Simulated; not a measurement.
BiTeBr (P3m1) from a database of computed structures, relaxed with r2SCAN+rVV10, was run under altered settings. All numbers are computed, without spin polarisation but where a row says otherwise.

```
CELL_PARAMETERS angstrom
4.28426 0.00000 0.00000
-2.14213 3.71028 0.00000
0.00000 0.00000 6.60975
ATOMIC_POSITIONS crystal
Bi 0.00000 0.00000 0.00713
Te 0.33333 0.66667 0.26945
Br 0.66667 0.33333 0.72342
```

The base run's other keys:
```yaml
kpoints:
  mp_grid: { grid: [6, 6, 4] }
hamiltonian:
  xc: pbesol
scf:
  occupations: { method: fixed }
  n_extra_bands: 4
```

It takes 7 iterations with 2009 plane waves at 420 eV and 24 k points, and leaves a mean stress of -0.56 GPa. The gap over this mesh is 1.110 eV. It ran on 4 threads of Intel(R) Xeon(R) Platinum 8488C (Sapphire Rapids), on a shared host.

Outcomes, with energy and stress as changes against the base:
```csv
setting,outcome,ΔF (meV/atom),Δ mean stress (GPa),gap on the mesh (eV),iterations,wall time
scf.occupations: gaussian 0.05,converged,0.0,0.00,1.110,7,1.9 s
scf.occupations: methfessel_paxton 0.05,converged,0.0,0.00,1.110,7,2 s
"kpoints.mp_grid.grid: [3, 3, 3]",converged,+16.6,+0.08,1.464,6,0.99 s
basis.ecutwfc: 900,converged,-1.2,0.00,1.110,7,4.1 s
scf.occupations: gaussian 0.2,converged,0.0,0.00,1.110,7,1.8 s
scf.mixing.ndim: 1,converged,0.0,0.00,1.110,18,2.5 s
scf.occupations: gaussian 0.5,converged,-0.2,0.00,1.111,7,2 s
scf.mixing.preconditioner: kerker,converged,0.0,0.00,1.110,8,1.8 s
basis.ecutwfc: 750,converged,-1.2,0.00,1.110,7,3.5 s
scf.mixing.ndim: 30,converged,0.0,0.00,1.110,8,1.8 s
scf.occupations: cold 0.05,converged,0.0,0.00,1.110,7,1.7 s
hamiltonian.dispersion: d2,refused,–,–,–,–,0.03 s
scf.mixing.beta: 0.005,converged,0.0,0.00,1.110,12,5.9 s
```
A dash marks a value that wasn't obtained or can't be compared. Stress is positive in compression. The base took 1.8 s.

- kpoints.mp_grid.grid: [3, 3, 3]. The free energy moves by +16.6 meV an atom, the mean stress by +0.08 GPa and the gap on the mesh by +0.354 eV (to 1.464). The gap changes mostly because other points are sampled; a mesh that misses a band edge overestimates it. The mesh is too coarse.
- basis.ecutwfc: 900. 6429 plane waves in place of 2009. The free energy moves by -1.2 meV an atom, the mean stress by 0.00 GPa and the gap on the mesh by 0.000 eV (to 1.110). The base cutoff was converged to that degree.
- basis.ecutwfc: 750. 4937 plane waves in place of 2009. The free energy moves by -1.2 meV an atom, the mean stress by 0.00 GPa and the gap on the mesh by 0.000 eV (to 1.110). The base cutoff was converged to that degree.
- hamiltonian.dispersion: d2. It is rejected at once. Error: YAML parse error: line 14 column 15: hamiltonian.dispersion: `d2` is not `none`, `rvv10`, `d3bj`, `d3bjatm`, `d4` or a map `{method: …, s8: …, a1: …, a2_bohr: …}` (numbers without units, a2 in bohr) or `{method: …, functional: …}`

Within 1 meV an atom, 0.1 GPa and 0.005 eV of the base stay: scf.occupations: gaussian 0.05; scf.occupations: methfessel_paxton 0.05; scf.occupations: gaussian 0.2; scf.mixing.ndim: 1; scf.occupations: gaussian 0.5; scf.mixing.preconditioner: kerker; scf.mixing.ndim: 30; scf.occupations: cold 0.05; scf.mixing.beta: 0.005.

Spin-orbit coupling is left out; in compounds of Pb, Bi, Tl or Hg it can lower a gap by up to about 1 eV, split its edges or invert the bands.
